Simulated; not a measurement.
**YSn₃: what symmetry allows forces and stress to be**

```
CELL_PARAMETERS angstrom
4.69162 0.00000 0.00000
0.00000 4.69162 0.00000
0.00000 0.00000 4.76161
ATOMIC_POSITIONS crystal
Y 0.00000 0.00000 0.00000
Sn 0.00000 0.50000 0.42423
Sn 0.50000 0.00000 0.57577
Sn 0.50000 0.50000 0.00000
```

Method: DFT PBE, scalar-relativistic, plane waves, PAW.

Plane waves to 420 eV, a k mesh through Γ of 8×8×8 on the computed 4-atom cell and Gaussian smearing (0.10 eV); no spin polarisation.

This distorted cell has space group P-4m2, with 8 operations.

Without a calculation: in which directions can each atom feel a force?

A force must be left unchanged by every operation that keeps its atom in place, so it lies in the space that those operations leave fixed. Atoms that the group maps onto each other feel forces of one size.
```csv
atom,site symmetry,operations at the site,equivalent to atom,allowed force (Cartesian)
Y1,-4m2,8,1,none
Sn2,2mm.,4,2,"along (0.00, 0.00, 1.00)"
Sn3,2mm.,4,2,"along (0.00, 0.00, 1.00)"
Sn4,-4m2,8,4,none
```

That leaves 1 independent force component of 12. A relaxation in this cell that keeps the symmetry moves the atoms in these directions alone.

And the stress tensor?

It must be invariant under the point group, which leaves 2 independent components: yz, xz, xy vanish; xx = yy.

Do the computed values obey this?

Yes. Forces (eV/Å):
```
Y1   0.000  0.000  0.000
Sn2  0.000  0.000  1.304
Sn3  0.000  0.000 -1.304
Sn4  0.000  0.000  0.000
```

Stress (GPa, compression positive, xx yy zz yz xz xy): 3.09 3.09 1.98 0.00 0.00 0.00. The program imposes the same operations on density, forces and stress, so this confirms the analysis and is no independent test of the calculation.

Timing: the PBE single point behind this (4 atoms in its input) took 15 s (wall time) on one thread (processor not recorded). The program was a development build.
